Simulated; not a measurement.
# CdIn2Se4: gradients and densities at the nuclei, part 4 of 4

Aim: the electric field gradients, contact densities and, where there is spin, contact fields at the nuclei of CdIn2Se4, and how far they depend on positions and on the level of theory. The cell is a computed entry of the Materials Project. Planned: a single point, then r2SCAN, then a check of grid.

DFT, PBE, plane-wave PAW, default files, scalar-relativistic, as far as a step names no other.

## Step 5: Trying other settings (kpoints.mp_grid.grid = [2, 2, 2])

File input.yaml:

```yaml
crystal:
  lattice:
    - [0.0, 5.788253, 5.788253]
    - [5.788253, 0.0, 5.788253]
    - [5.788253, 5.788253, 0.0]
  atoms:
    - { symbol: Cd, position: [0.5, 0.5, 0.5] }
    - { symbol: Cd, position: [0.75, 0.75, 0.75] }
    - { symbol: In, position: [0.625, 0.125, 0.125] }
    - { symbol: In, position: [0.125, 0.125, 0.125] }
    - { symbol: In, position: [0.125, 0.625, 0.125] }
    - { symbol: In, position: [0.125, 0.125, 0.625] }
    - { symbol: Se, position: [0.36548, 0.36548, 0.36548] }
    - { symbol: Se, position: [0.34644, 0.88452, 0.88452] }
    - { symbol: Se, position: [0.88452, 0.88452, 0.34644] }
    - { symbol: Se, position: [0.88452, 0.34644, 0.88452] }
    - { symbol: Se, position: [0.36548, 0.36548, 0.90356] }
    - { symbol: Se, position: [0.36548, 0.90356, 0.36548] }
    - { symbol: Se, position: [0.88452, 0.88452, 0.88452] }
    - { symbol: Se, position: [0.90356, 0.36548, 0.36548] }
kpoints:
  mp_grid: { grid: [2, 2, 2] }
scf:
  occupations: { method: fermi_dirac, width: 0.05 }
hamiltonian:
  xc: pbe
  pseudopotentials: { kind: paw }
output:
  forces: true
  stress: true
  populations: true
  efg: { quadrupole_moments_barn: { In: 0.772 }, contact_densities: true }
```

Command:

```
$ dft run input.yaml --threads 1 --pin off --max-ram 2560MiB --backend cpu --events-out ev --progress --plain --runs-dir out
```

The program printed:

```text
Warning: RAYON_NUM_THREADS=1 ignored (pool sized by the plan → 1); use --threads N
Cd, In: output.efg is read without spin–orbit coupling, which moves field gradients at and beside such atoms by some per cent and up to a factor of two; PAW files take it under magnetization.noncollinear and magnetization.spin_orbit
Engine: dft, aarch64-unknown-linux-gnu
Pseudopotentials: kind: paw
Pseudopotential: Cd, paw, valence charge 20, recommended cutoff 420 eV (normal), Cd.paw
Pseudopotential: In, paw, valence charge 13, recommended cutoff 420 eV (normal), In.paw
Pseudopotential: Se, paw, valence charge 16, recommended cutoff 420 eV (normal), Se.paw
Functional definition: PBE
  parameter kappa = 0.804
  parameter beta = 0.06672455060314922
  exchange = pbe_x(kappa = kappa, mu = beta*pi^2/3)
  correlation = pbe_c(beta = beta)
Crystal: 14 atoms, lattice volume = 387.858 Å³
Basis set: ecut = 420 eV, 7631 PW (Γ), exchange–correlation on 120×120×120 points (8 copies of the dense FFT grid, shifted against one another)
Bands: 132, of which v1, the nominal top of the filled ones, is band 110 counted from 1 (109 counted from 0)
Symmetry: 48 space group operations
Space group: Fd-3m (ITA 227), of the structure as read, at distance tolerance 7.3e-5 Å
k-points: 3 of 8
Non-local potential: Cd, projectors of the file, l = 0: 3, l = 1: 2, l = 2: 2, l = 3: 1
Non-local potential: In, projectors of the file, l = 0: 2, l = 1: 2, l = 2: 2, l = 3: 2
Non-local potential: Se, projectors of the file, l = 0: 2, l = 1: 2, l = 2: 3, l = 3: 1
PAW form: soft (Blöchl's): semilocal exchange-correlation on the pseudo side does not see the compensation charge
PAW one-centre angular grid: Cd, 590 points (default); XC on 64 Gauss nodes
PAW one-centre angular grid: In, 590 points (default); XC on 64 Gauss nodes
PAW one-centre angular grid: Se, 590 points (default); XC on 64 Gauss nodes
Initial density: superposition of atomic densities (neutral atoms: chi_scale 0, normalization atom), corrected by the library's trained network
Initial wavefunctions: pseudopotential atomic-orbital guess
Functional: x = pbe(κ = 0.804, μ = 0.2195149727645171), c = pbe(β = 0.06672455060314922)
SCF iter   1: F=—  HF=-82660.018940 eV  |F-HF|=—  |Δ(HF+E_count)|=         —  Δρ=6.82e-4  dr2=1.69e-3  ethr=1.77e-3  ⟨swp⟩=6.0  Hψ=1369  notcnv=0  defer=4
preconditioner: auto → LDOS  [insulator: Δε(μ)=1.333 eV  Ē_g=13.137 eV  σ=0.050 eV  W_gap=0.75  n_scr=112 (ndim 8)  ℏωp=21.0 eV  f_vac=0.135  D(μ)=4.48/eV (n_scr^D=14)  ε∞_Penn≈3.6  β→1.0]
SCF iter   2: F=—  HF=-82660.022773 eV  |F-HF|=—  |Δ(HF+E_count)|=   3.83e-3  Δρ=2.50e-4  dr2=1.09e-3  ethr=7.68e-7  ⟨swp⟩=3.0  Hψ=804  notcnv=0  defer=16
SCF iter   3: F=—  HF=-82660.022536 eV  |F-HF|=—  |Δ(HF+E_count)|=   2.37e-4  Δρ=1.08e-4  dr2=8.56e-5  ethr=4.94e-7  ⟨swp⟩=2.0  Hψ=472  notcnv=0  defer=16
SCF iter   4: F=—  HF=-82660.022502 eV  |F-HF|=—  |Δ(HF+E_count)|=   3.40e-5  Δρ=1.76e-5  dr2=6.34e-7  ethr=3.89e-8  ⟨swp⟩=2.0  Hψ=478  notcnv=0  defer=16
SCF iter   5: F=—  HF=-82660.022503 eV  |F-HF|=—  |Δ(HF+E_count)|=   1.02e-6  Δρ=7.87e-6  dr2=1.59e-7  ethr=2.88e-10  ⟨swp⟩=2.0  Hψ=682  notcnv=0  defer=16
SCF iter   6: F=-82660.022503 eV  HF=-82660.022503 eV  |F-HF|=1.08e-8  |Δ(HF+E_count)|=   7.83e-9  Δρ=1.55e-6  dr2=6.42e-9  ethr=4.55e-11  ⟨swp⟩=9.7  Hψ=1779  notcnv=0
SCF 1 converged in 6 iterations: F = -82660.022503 eV  dr2 = 6.42e-9
SCF converged after 6 iterations
Free energy (F): -82660.022503 eV
Harris-Foulkes:  -82660.022503 eV  (|F-HF|=1.08e-8)
Internal energy: -82659.977795 eV  (E = F + TS)
E sigma→0 (E₀):  -82660.000149 eV
Entropy (-TS):   -0.044708 eV (-3.193 meV/atom)
Fermi energy:    7.102653 eV
--- Per-component energies (eV) ---
  E_band       = -4330.731180
  E_kinetic    = 2929.851720
  E_local      = -33116.456264  (includes V_loc(G=0)·N_el)
  E_nonlocal   = -3226.052966
  E_hartree    = 15628.913489
  E_xc         = -2043.544355
  E_vxc        = -1620.080760  (∫ρ·V_xc dr)
  E_paw        = -40085.898740  (= ΣΔE_a)
  E_vpaw       = -555.821786  (= ΣTr[D̂ρ^β])
  E_aug_tail   = -0.004715  (compensation charges beyond the density's cutoff)
  E_ewald      = -22746.785964
  E_smearing   = -0.044708  (= −TS)
  E_closure    = -0.000000  (closes the sum)
  Σ components = -82660.022503   (vs F -82660.022503, Δ=0.00e0)
--- Forces (eV/Å), atoms counted from 1 ---
  atom   1  Cd    -0.00000000     0.00000000     0.00000000
  atom   2  Cd     0.00000000     0.00000000     0.00000000
  atom   3  In     0.00000000    -0.00000000     0.00000000
  atom   4  In     0.00000000     0.00000000    -0.00000000
  atom   5  In     0.00000000    -0.00000000     0.00000000
  atom   6  In     0.00000000     0.00000000    -0.00000000
  atom   7  Se     0.00760025     0.00760025     0.00760025
  atom   8  Se    -0.00760025     0.00760025     0.00760025
  atom   9  Se     0.00760025     0.00760025    -0.00760025
  atom  10  Se     0.00760025    -0.00760025     0.00760025
  atom  11  Se    -0.00760025    -0.00760025     0.00760025
  atom  12  Se    -0.00760025     0.00760025    -0.00760025
  atom  13  Se    -0.00760025    -0.00760025    -0.00760025
  atom  14  Se     0.00760025    -0.00760025    -0.00760025
  max |Σ_I F_I| component: 3.64e-17 eV/Å
--- Stress (GPa, compression-positive) ---
        0.454650      -0.000000       0.000000
        0.000000       0.454650       0.000000
       -0.000000      -0.000000       0.454650
  P = ⅓ Tr σ = 0.4547 GPa (4.547 kbar)
--- PAW observables at the nuclei: V_zz in 10²¹ V/m², potentials from the cell's mean, atoms counted from 1 ---
  atom   1  Cd V_zz =    +0.000000   η = 0.0000   by run symmetry: forbidden
            electrostatic potential = -7704.273520 V   contact ρ = 1035908.363793 e/Å³
  atom   2  Cd V_zz =    +0.000000   η = 0.0000   by run symmetry: forbidden
            electrostatic potential = -7704.273520 V   contact ρ = 1035908.363793 e/Å³
  atom   3  In V_zz =    -1.498203   η = 0.0000   by run symmetry: allowed   C_q = -27.9668 MHz
            electrostatic potential = -7935.960951 V   contact ρ = 1132983.728045 e/Å³
  atom   4  In V_zz =    -1.498203   η = 0.0000   by run symmetry: allowed   C_q = -27.9668 MHz
            electrostatic potential = -7935.960951 V   contact ρ = 1132983.728045 e/Å³
  atom   5  In V_zz =    -1.498203   η = 0.0000   by run symmetry: allowed   C_q = -27.9668 MHz
            electrostatic potential = -7935.960951 V   contact ρ = 1132983.728045 e/Å³
  atom   6  In V_zz =    -1.498203   η = 0.0000   by run symmetry: allowed   C_q = -27.9668 MHz
            electrostatic potential = -7935.960951 V   contact ρ = 1132983.728045 e/Å³
  atom   7  Se V_zz =    +4.483336   η = 0.0000   by run symmetry: allowed
            electrostatic potential = -4710.224788 V   contact ρ = 262882.400293 e/Å³
  atom   8  Se V_zz =    +4.483336   η = 0.0000   by run symmetry: allowed
            electrostatic potential = -4710.224788 V   contact ρ = 262882.400293 e/Å³
  atom   9  Se V_zz =    +4.483336   η = 0.0000   by run symmetry: allowed
            electrostatic potential = -4710.224788 V   contact ρ = 262882.400293 e/Å³
  atom  10  Se V_zz =    +4.483336   η = 0.0000   by run symmetry: allowed
            electrostatic potential = -4710.224788 V   contact ρ = 262882.400293 e/Å³
  atom  11  Se V_zz =    +4.483336   η = 0.0000   by run symmetry: allowed
            electrostatic potential = -4710.224788 V   contact ρ = 262882.400293 e/Å³
  atom  12  Se V_zz =    +4.483336   η = 0.0000   by run symmetry: allowed
            electrostatic potential = -4710.224788 V   contact ρ = 262882.400293 e/Å³
  atom  13  Se V_zz =    +4.483336   η = 0.0000   by run symmetry: allowed
            electrostatic potential = -4710.224788 V   contact ρ = 262882.400293 e/Å³
  atom  14  Se V_zz =    +4.483336   η = 0.0000   by run symmetry: allowed
            electrostatic potential = -4710.224788 V   contact ρ = 262882.400293 e/Å³
--- Band table (eV) ---
  k-point 0: bands = ["-94.6792", "-94.6792", "-55.7465", "-55.7465", "-55.7465", "-55.7465", "-55.7465", "-55.7465", "-39.4681", "-39.4679", "-39.4677", "-39.4677", "-39.4677", "-39.4677", "-39.4677", "-39.4677", "-39.4606", "-39.4606", "-39.4605", "-39.4605", "-39.4605", "-39.4605", "-39.4605", "-39.4605", "-39.4605", "-39.4605", "-39.4602", "-39.4602", "-39.4602", "-39.4602", "-39.4602", "-39.4602", "-39.4397", "-39.4397", "-39.4396", "-39.4396", "-39.4396", "-39.4395", "-39.4395", "-39.4395", "-39.4395", "-39.4395", "-39.4395", "-39.4394", "-39.4394", "-39.4394", "-39.4394", "-39.4394", "-7.1138", "-7.1138", "-7.1138", "-6.8311", "-6.8311", "-6.8252", "-6.7957", "-6.7957", "-6.7957", "-6.7461", "-6.7461", "-6.7461", "-6.7352", "-6.7352", "-6.7201", "-6.7201", "-6.7201", "-6.6960", "-6.6960", "-6.6960", "-5.7103", "-4.9275", "-4.7639", "-4.7639", "-4.7639", "-4.1560", "-4.1560", "-4.1560", "-0.6119", "-0.6119", "-0.6119", "-0.6095", "-0.6095", "-0.6010", "-0.6010", "-0.6010", "-0.5848", "-0.5848", "1.6426", "1.7347", "1.7347", "1.7347", "2.3728", "3.5635", "3.5635", "4.9419", "4.9419", "4.9419", "5.4157", "5.4157", "5.4157", "6.4898", "6.4898", "6.4898", "6.7280", "6.7280", "6.7280", "6.8100", "6.8100", "6.9329", "6.9329", "6.9329", "7.0499", "8.3821", "8.3821", "8.3821", "8.5857", "10.2037", "10.7135", "10.7135", "10.7135", "12.2310", "12.2310", "12.2310", "12.8496", "12.8496", "13.1015", "13.1015", "13.1015", "13.6347", "13.6347", "13.6347", "13.8569", "13.8569"]
  k-point 1: bands = ["-94.6792", "-94.6792", "-55.7465", "-55.7465", "-55.7465", "-55.7465", "-55.7465", "-55.7465", "-39.4680", "-39.4679", "-39.4677", "-39.4677", "-39.4677", "-39.4677", "-39.4677", "-39.4677", "-39.4606", "-39.4606", "-39.4605", "-39.4605", "-39.4605", "-39.4605", "-39.4605", "-39.4605", "-39.4605", "-39.4605", "-39.4602", "-39.4602", "-39.4602", "-39.4602", "-39.4602", "-39.4602", "-39.4396", "-39.4396", "-39.4396", "-39.4396", "-39.4396", "-39.4396", "-39.4396", "-39.4395", "-39.4395", "-39.4395", "-39.4395", "-39.4395", "-39.4394", "-39.4394", "-39.4394", "-39.4394", "-7.1111", "-7.0145", "-7.0145", "-6.9322", "-6.9322", "-6.8136", "-6.8136", "-6.7993", "-6.7958", "-6.7531", "-6.7416", "-6.7416", "-6.7372", "-6.7283", "-6.7283", "-6.7256", "-6.7256", "-6.7114", "-6.7114", "-6.6960", "-5.4839", "-5.1982", "-4.8138", "-4.4878", "-4.4878", "-4.4231", "-4.4231", "-4.1400", "-0.7194", "-0.6666", "-0.6241", "-0.6241", "-0.6230", "-0.6230", "-0.5891", "-0.5891", "-0.5886", "-0.5886", "1.9388", "1.9408", "1.9408", "2.5633", "3.5012", "3.7018", "3.8584", "3.8584", "4.3163", "4.8922", "4.8922", "5.1564", "5.1564", "5.1764", "5.5869", "5.9582", "5.9582", "6.0748", "6.0748", "6.6314", "6.7015", "6.7015", "6.9692", "6.9692", "9.0726", "9.2663", "9.3142", "9.3142", "9.7152", "10.1116", "11.2131", "11.2131", "11.7763", "12.5444", "12.7224", "12.7224", "13.1656", "13.1656", "13.1670", "13.7862", "13.7862", "13.8392", "14.0629", "14.1348", "14.1348", "14.3656"]
  k-point 2: bands = ["-94.6792", "-94.6792", "-55.7465", "-55.7465", "-55.7465", "-55.7465", "-55.7465", "-55.7465", "-39.4679", "-39.4679", "-39.4677", "-39.4677", "-39.4677", "-39.4677", "-39.4677", "-39.4677", "-39.4605", "-39.4605", "-39.4605", "-39.4605", "-39.4605", "-39.4605", "-39.4605", "-39.4605", "-39.4605", "-39.4605", "-39.4602", "-39.4602", "-39.4602", "-39.4602", "-39.4602", "-39.4602", "-39.4396", "-39.4396", "-39.4396", "-39.4396", "-39.4395", "-39.4395", "-39.4395", "-39.4395", "-39.4395", "-39.4395", "-39.4395", "-39.4395", "-39.4395", "-39.4395", "-39.4394", "-39.4394", "-7.0382", "-7.0382", "-6.9854", "-6.9854", "-6.8903", "-6.8903", "-6.8072", "-6.8072", "-6.7748", "-6.7748", "-6.7408", "-6.7408", "-6.7312", "-6.7312", "-6.7280", "-6.7280", "-6.7225", "-6.7225", "-6.7060", "-6.7060", "-5.2994", "-5.2994", "-4.6898", "-4.6898", "-4.5326", "-4.5326", "-4.2157", "-4.2157", "-0.7159", "-0.7159", "-0.6567", "-0.6567", "-0.5953", "-0.5953", "-0.5952", "-0.5952", "-0.5853", "-0.5853", "2.0742", "2.0742", "2.4475", "2.4475", "3.5293", "3.5293", "4.3088", "4.3088", "4.4693", "4.4693", "4.8288", "4.8288", "4.8450", "4.8450", "5.4893", "5.4893", "5.8196", "5.8196", "6.0628", "6.0628", "6.6527", "6.6527", "6.9057", "6.9057", "9.5083", "9.5083", "9.8687", "9.8687", "10.7761", "10.7761", "11.7953", "11.7953", "11.9803", "11.9803", "13.1052", "13.1052", "13.1994", "13.1994", "13.3176", "13.3176", "13.5929", "13.5929", "13.7399", "13.7399", "14.1010", "14.1010"]
--- Löwdin populations: 14 sites ---
  site symbol       q [e]
     0     Cd     18.7953
     1     Cd     18.7953
     2     In     12.6063
     3     In     12.6063
     4     In     12.6063
     5     In     12.6063
     6     Se     16.4236
     7     Se     16.4236
     8     Se     16.4236
     9     Se     16.4236
    10     Se     16.4236
    11     Se     16.4236
    12     Se     16.4236
    13     Se     16.4236
  spilling = 0.002707 (of n_electrons = 220.000000)
```

It took 13 s on 1 thread of Arm Neoverse V2, shared host; peak memory 0.82 GiB.

State: no gap over 0.1 eV on the mesh, largest force 0.013 eV/Å, pressure 0.5 GPa.

What changed since step 3 (V_zz in 10²¹ V/m²):

```csv
site,atoms,"V_zz, denser mesh","V_zz, new settings","η, denser mesh","η, new settings"
Cd,"1, 2",0.00,0.00,–,–
In,"3, 4, 5, …",-1.49,-1.50,0.00,0.00
Se,"7, 8, 9, …",5.67,4.48,0.00,0.00
```

The sizes of the gradients above 0.15 moved by 21 % at Se (5.67 to 4.48). The free energy moved by +37.8 meV/atom. These settings are under the usual standard, and the error shows.

## Step 6: Spectra that follow from step 3

¹¹⁵In (I = 9/2, Q = 772.0 mb) at 7.05 T, Larmor frequency 66.2 MHz. Second-order quadrupolar shifts of the central transition; chemical shifts are not computed, so all sites share one zero.

```csv
site,count,C_Q (MHz),η,ν_Q (MHz),δ_QIS (ppm)
In,4,-27.7,0.00,1.16,-244.0
```

¹¹⁵In central transition, under fast magic-angle spinning:

kHz, intensity and a bar:
```
    -41.2          1 
    -38.4          6 #
    -35.5          6 ##
    -32.7          7 ##
    -29.9          7 ##
    -27.1         11 ###
    -24.2         84 #########################
    -21.4         50 ###############
    -18.6         43 #############
    -15.8         42 ############
    -12.9         45 #############
    -10.1         54 ################
     -7.3        100 ##############################
     -4.5         24 #######
```

## Step 7: Summary of results

What follows sums up all 4 parts.

```
                                                                            quantity                                                                        value
                                                                      state (step 3)  no gap over 0.1 eV on the mesh, largest force 0.018 eV/Å, pressure -0.1 GPa
                                                    V_zz by site, step 3 (10²¹ V/m²)                                                   Cd 0.00, In -1.49, Se 5.67
                                                         largest C_Q in size, step 3                                                        27.7 MHz, ¹¹⁵In at In
step 3 (denser k-mesh and wider smearing, since the run found no gap) against step 2                                                 0.6 % at Se (5.643 to 5.675)
                                           step 4 (functional r2SCAN) against step 3                                                    14 % at Se (5.67 to 4.89)
                            step 5 (kpoints.mp_grid.grid = [2, 2, 2]) against step 3                                   21 % at Se (5.67 to 4.48); coarse settings
```

**Reading.** Site Se (1 Cd at 2.70 Å, 3 In at 2.79 Å) carries the largest gradient. At Cd the site symmetry forces it to zero. Going from PBE to denser mesh moves the gradients by up to 0.6 %. Between denser mesh and r2SCAN the gradients differ by up to 14 %. At 7.05 T the ¹¹⁵In line of the largest coupling listed spans about 35 kHz under magic-angle spinning and 84 kHz static, from the quadrupolar part alone (no shift anisotropy). The program warns that gradients near heavy atoms lack spin–orbit coupling.
